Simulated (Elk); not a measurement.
Where the states of DyMg$_{3}$ lie

Space group Fm-3m (No. 225). a = 7.274 Å, b = 7.274 Å, c = 7.274 Å, α = 90.00°, β = 90.00°, γ = 90.00°
```json
{"atom": "Dy", "site": "4a", "symmetry": "m-3m", "x": "0.0000", "y": "0.0000", "z": "0.0000"}
{"atom": "Mg", "site": "8c", "symmetry": "-43m", "x": "0.2500", "y": "0.2500", "z": "0.7500"}
{"atom": "Mg", "site": "4b", "symmetry": "m-3m", "x": "0.5000", "y": "0.0000", "z": "0.0000"}
```

The runs use the primitive cell with vectors (0.000, 3.637, 3.637), (3.637, 0.000, 3.637), (3.637, 3.637, 0.000) Å, to which the k mesh refers.

The structure is cubic, space group Fm-3m (No. 225). The conventional cell has a = 7.274 Å, b = 7.274 Å, c = 7.274 Å, α = 90.00°, β = 90.00°, γ = 90.00°. Dy (site symmetry m-3m) is surrounded by 8 Mg at 3.15 Å. Around Mg (site symmetry -43m) lie 4 Dy at 3.15 Å and 4 Mg at 3.15 Å. Mg (site symmetry m-3m) is surrounded by 8 Mg at 3.15 Å.

The cell is the one relaxed in the Materials Project (mp-1546), not relaxed further here; entries there can be hypothetical.

Where the f shell is localised, expect the real compound to differ from this run without U.

Runs of this kind can end on a higher state of the open shell or of the magnetic order, so this needn't be the ground state of the method.

Spin–orbit coupling is left out, though it moves levels of the heavy atoms by tenths of an eV or more.

All numbers below come from DFT, PBE, all-electron APW+lo, Dirac cores, scalar-relativistic bands (Elk 11.2.3 with local patches).

The runs use a Γ-centred 7×7×7 k mesh, Fermi–Dirac smearing of 0.0816 eV, R·Kmax = 8 on the mean sphere radius, lmax = 10, spin-polarised from start moments Dy1 up, ending with a cell moment of 4.59 μB; Elk's stock basis has no local orbital for empty d or f shells, so empty levels can lie too high; no run of a second program bears this one out, and levels, gaps and moments can depend on Elk's basis and start.

States per eV and cell, averaged over 0.4 eV, from -6.3 to 5.9 eV, with energies (bin centres) from the Fermi level; empty bins are left out. The partial columns, the largest 3 alone, are parts inside the muffin-tin spheres by angular momentum, or the part between the spheres (interstitial), summed over atoms of an element and both spins.

```csv
E (eV),spin-up,spin-down,interstitial,Dy f,Dy d
-6.2,0.07,0.05,0.09,0.00,0.00
-5.8,0.18,0.17,0.25,0.00,0.00
-5.4,0.26,0.25,0.37,0.00,0.00
-5.0,0.34,0.33,0.48,0.00,0.00
-4.7,0.45,0.43,0.63,0.00,0.01
-4.3,0.58,0.56,0.80,0.02,0.01
-3.9,0.70,0.56,0.77,0.18,0.02
-3.5,7.18,0.42,0.76,6.55,0.03
-3.1,4.34,0.65,0.94,3.67,0.05
-2.7,5.69,0.89,1.28,4.77,0.09
-2.3,3.57,0.87,1.24,2.64,0.14
-2.0,0.96,0.86,1.17,0.11,0.17
-1.6,0.81,0.79,1.08,0.03,0.17
-1.2,1.00,0.99,1.34,0.06,0.20
-0.8,1.47,1.55,1.95,0.23,0.34
-0.4,1.27,4.28,1.86,2.86,0.38
0.0,0.95,4.99,1.19,4.15,0.29
0.4,1.06,3.73,1.27,2.82,0.36
0.7,0.57,6.47,0.97,5.53,0.29
1.1,1.57,2.80,1.41,1.96,0.62
1.5,1.27,1.69,1.63,0.12,0.79
1.9,1.77,1.08,1.49,0.05,0.95
2.3,2.23,1.62,1.98,0.04,1.35
2.7,2.40,2.41,2.57,0.05,1.50
3.1,1.17,2.60,2.14,0.05,0.95
3.4,0.84,1.08,1.12,0.03,0.35
3.8,0.63,0.79,0.76,0.03,0.28
4.2,0.56,0.51,0.53,0.02,0.25
4.6,0.82,0.66,0.74,0.03,0.33
5.0,1.10,0.97,1.14,0.04,0.39
5.4,1.52,1.30,1.59,0.06,0.56
5.8,1.89,1.58,1.92,0.06,0.78
```

(1) Which of the resolved shells contributes most within 0.3 eV of the Fermi level?

(2) Where is the centre of the filled Dy f states between -15 eV and the top of the filled states?

Answers

(1) Dy f, with 63 % of all states there; Dy d follows with 6 %.

(2) -2.42 eV from the Fermi level.

Time and hardware: the Elk run behind this (4 atoms in its input) took 11 min of wall time on one thread of Intel Xeon Platinum 8488C (Sapphire Rapids). Command: `OMP_NUM_THREADS=1 elk`. The host was shared with other jobs.
